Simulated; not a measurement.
# TaN (P6_3/mmc): settings compared, part 2 of 2

### 5 Band structure, RPBE

input.yaml

```yaml
crystal:
  lattice:
    - [2.9217699809, 0.0, 0.0]
    - [-1.4608849905, 2.5303270275, 0.0]
    - [0.0, 0.0, 5.916515]
  atoms:
    - { symbol: Ta, position: [0.0, 0.0, 0.5] }
    - { symbol: Ta, position: [0.0, 0.0, 0.0] }
    - { symbol: "N", position: [0.3333333333, 0.6666666667, 0.25] }
    - { symbol: "N", position: [0.6666666667, 0.3333333333, 0.75] }
hamiltonian:
  xc: rpbe
  pseudopotentials: { kind: paw }
kpoints:
  mp_grid: { grid: [10, 10, 5] }
  band_path:
    path:
      - [[0.0, 0.0, 0.0], [0.5, 0.0, 0.0], [0.3333333333, 0.3333333333, 0.0], [0.0, 0.0, 0.0], [0.0, 0.0, 0.5], [0.5, 0.0, 0.5], [0.3333333333, 0.3333333333, 0.5], [0.0, 0.0, 0.5]]
      - [[0.5, 0.0, 0.5], [0.5, 0.0, 0.0]]
      - [[0.3333333333, 0.3333333333, 0.0], [0.3333333333, 0.3333333333, 0.5]]
    npoints: 14
scf:
  occupations: { method: fermi_dirac, width: 0.05 }
  n_extra_bands: 10
output:
  forces: true
  stress: true
  eigenvalues: true
  fatbands: false
```

Potentials or basis: built-in PAW.

Command:

```sh
dft run input.yaml --threads 2 --pin off --max-ram 5632MiB --backend cpu --events-out ev --progress --plain --runs-dir out
```

What it wrote:

```text
Warning: RAYON_NUM_THREADS=2 ignored (pool sized by the plan → 2); use --threads N
scf.n_extra_bands = 10 over 18 filled bands (N_el = 36.0): the run solves 28 bands
Engine: dft, aarch64-unknown-linux-gnu
Pseudopotentials: kind: paw
Pseudopotential: Ta, paw, valence charge 13, recommended cutoff 420 eV (normal), Ta.paw
Pseudopotential: N, paw, valence charge 5, recommended cutoff 420 eV (normal), N.paw
Functional definition: RPBE
  parameter kappa = 0.804
  parameter beta = 0.06672455060314922
  exchange = rpbe_x(kappa = kappa, mu = beta*pi^2/3)
  correlation = pbe_c(beta = beta)
Crystal: 4 atoms, lattice volume = 43.741 Å³
Basis set: ecut = 420 eV, 847 PW (Γ), exchange–correlation on 40×40×80 points (8 copies of the dense FFT grid, shifted against one another)
Bands: 28, of which v1, the nominal top of the filled ones, is band 18 counted from 1 (17 counted from 0)
Symmetry: 24 space group operations
Space group: P63/mmc (ITA 194), of the structure as read, at distance tolerance 3.5e-5 Å
k-points: 42 of 500
Non-local potential: Ta, projectors of the file, l = 0: 3, l = 1: 2, l = 2: 2, l = 3: 1
Non-local potential: N, projectors of the file, l = 0: 2, l = 1: 2, l = 2: 1
PAW form: soft (Blöchl's): semilocal exchange-correlation on the pseudo side does not see the compensation charge
[... 27 lines left out ...]
  E_local      = -1217.617632  (includes V_loc(G=0)·N_el)
  E_nonlocal   = 116.700501
  E_hartree    = 409.821883
  E_xc         = -560.418006
  E_vxc        = -564.233727  (∫ρ·V_xc dr)
  E_paw        = -17075.217581  (= ΣΔE_a)
  E_vpaw       = -262.345361  (= ΣTr[D̂ρ^β])
  E_aug_tail   = 0.000430  (compensation charges beyond the density's cutoff)
  E_ewald      = -3335.549875
  E_core_change = -0.092234  (= ΣΔE_core)
  E_smearing   = -0.010082  (= −TS)
  E_closure    = 0.000000  (closes the sum)
  Σ components = -20664.061597   (vs F -20664.061597, Δ=0.00e0)
--- Forces (eV/Å), atoms counted from 1 ---
  atom   1  Ta     0.00000000     0.00000000     0.00000000
  atom   2  Ta     0.00000000     0.00000000    -0.00000000
  atom   3  N     -0.00000000    -0.00000000    -0.00000000
  atom   4  N      0.00000000     0.00000000     0.00000000
  max |Σ_I F_I| component: 7.40e-17 eV/Å
--- Stress (GPa, compression-positive) ---
        3.282296      -0.000000      -0.000000
       -0.000000       3.282296      -0.000000
       -0.000000      -0.000000       4.196186
  P = ⅓ Tr σ = 3.5869 GPa (35.869 kbar)
--- Band table (eV; the first three rows and the last of 42) ---
  k-point 0: bands = ["-48.4629", "-48.4266", "-15.5525", "-14.8073", "-14.5513", "-14.5513", "-14.4911", "-14.4911", "2.4559", "4.7732", "10.8150", "15.2302", "15.2302", "15.7692", "16.5427", "18.0422", "18.0422", "19.8350", "19.8350", "20.6171", "20.6171", "22.3817", "23.1030", "23.9969", "23.9969", "26.0066", "26.0066", "26.2811"]
  k-point 1: bands = ["-48.4595", "-48.4301", "-15.4853", "-14.8829", "-14.5456", "-14.5456", "-14.4969", "-14.4969", "2.6408", "4.4884", "11.2227", "14.8575", "15.3893", "15.3893", "17.3794", "17.4673", "17.4673", "20.3916", "20.3916", "20.7252", "20.7252", "21.6709", "23.5369", "23.9120", "23.9120", "25.6454", "25.6454", "26.2467"]
  k-point 2: bands = ["-48.4504", "-48.4392", "-15.3059", "-15.0760", "-14.5306", "-14.5306", "-14.5120", "-14.5120", "3.1468", "3.8378", "12.2409", "13.5386", "15.8540", "15.8540", "16.5822", "16.5822", "18.6515", "20.1746", "20.9636", "20.9636", "20.9860", "20.9860", "24.0450", "24.0450", "24.5830", "24.7946", "24.7946", "25.6915"]
  k-point 41: bands = ["-48.3608", "-48.3502", "-15.3466", "-15.3098", "-15.1482", "-15.1158", "-15.0501", "-14.8586", "4.6685", "4.7670", "12.9343", "13.0580", "13.6782", "14.1337", "14.4621", "15.0727", "19.4805", "19.5895", "21.8522", "22.4191", "23.4973", "23.6961", "24.3223", "24.4635", "28.0230", "28.1883", "29.8339", "30.7348"]
```

bands.tsv:

```text
# k_distance	band_0	band_1	band_2	band_3	band_4	band_5	band_6	band_7	band_8	band_9	band_10	band_11	band_12	band_13	band_14	band_15	band_16	band_17	band_18	band_19	band_20	band_21	band_22	band_23	band_24	band_25	band_26	band_27
[... 148 lines left out ...]
8.339129	-68.411155	-68.407356	-35.306927	-35.306927	-35.287425	-35.287425	-35.041176	-34.971916	-15.311977	-15.311977	-7.111870	-7.111870	-5.890500	-5.779063	-5.779063	-5.510824	-0.425195	-0.425195	2.647328	2.647328	2.950804	3.253920	3.977412	3.977412	8.250860	8.250860	9.992053	10.393313
8.377057	-68.409263	-68.409263	-35.304657	-35.304657	-35.289718	-35.289718	-35.006649	-35.006649	-15.311619	-15.311619	-7.114564	-7.114564	-5.777484	-5.777484	-5.702018	-5.702018	-0.429912	-0.429912	2.684243	2.684243	3.098224	3.098224	3.937836	3.937836	8.264360	8.264360	10.189536	10.189536
```

Wall time 3.1 s (2 threads of Arm Neoverse V1, shared host); peak memory 0.33 GiB.

What came out:

```yaml
Free_energy: -20664.0616 eV
Pressure: 3.6 GPa
Band_gap_on_the_k_mesh: none (metal or under the smearing width)
```

Levels at the corners of the path, in eV from the Fermi level:
```
point  band 16  band 17  band 18  band 19  band 20  band 21
    Γ    -2.01    -2.01    -0.22    -0.22     0.56     0.56
    M    -3.69    -2.83    -2.11     2.85     3.91     4.80
    K    -3.88     0.21     0.21     0.94     0.94     2.00
    Γ    -2.01    -2.01    -0.22    -0.22     0.56     0.56
    A    -3.87    -0.67    -0.67     0.98     0.98     0.98
    L    -4.35    -2.20    -2.20     3.86     3.86     4.74
    H    -5.70    -0.43    -0.43     2.68     2.68     3.10
    A    -3.87    -0.67    -0.67     0.98     0.98     0.98
    L    -4.35    -2.20    -2.20     3.86     3.86     4.74
    M    -3.69    -2.83    -2.11     2.85     3.91     4.80
    K    -3.88     0.21     0.21     0.94     0.94     2.00
    H    -5.70    -0.43    -0.43     2.68     2.68     3.10
```

Caveat: the pressure holds a Pulay correction of +0.4 GPa for the finite cutoff; spin-orbit coupling is left out, which moves the levels of the heavy elements; the PAW data sets come from PBE, with cores solved anew for the run's functional, which leaves a small shift of forces and pressure.

### 6 Summary

```csv
level,spin,k mesh,gap on the mesh (eV),pressure (GPa)
LDA,"SOC, no magnetisation",7 × 7 × 4,none,-17.1
PBEsol,off,10 × 10 × 5,none,-10.4
PBEsol,"SOC, no magnetisation",7 × 7 × 4,none,-10.6
RPBE,off,10 × 10 × 5,none,3.6
```

Alike in all rows: task band structure; potentials or basis built-in PAW; cell as given; cutoff (eV) 420; smearing fermi-dirac 0.05 eV.

The pressure there spans -17.1 GPa (LDA) to 3.6 GPa (RPBE); a positive pressure means that this level wants a larger cell, a negative one a smaller.

Caveats: the PAW data sets come from PBE, with cores solved anew for the run's functional, which leaves a small shift of forces and pressure; spin-orbit coupling is left out, which moves the levels of the heavy elements (some runs); so large a pressure means that the cell lies far from this level's equilibrium, or that cutoff or potentials fall short (some runs).

Absolute energies hang on the potentials; compare differences alone.
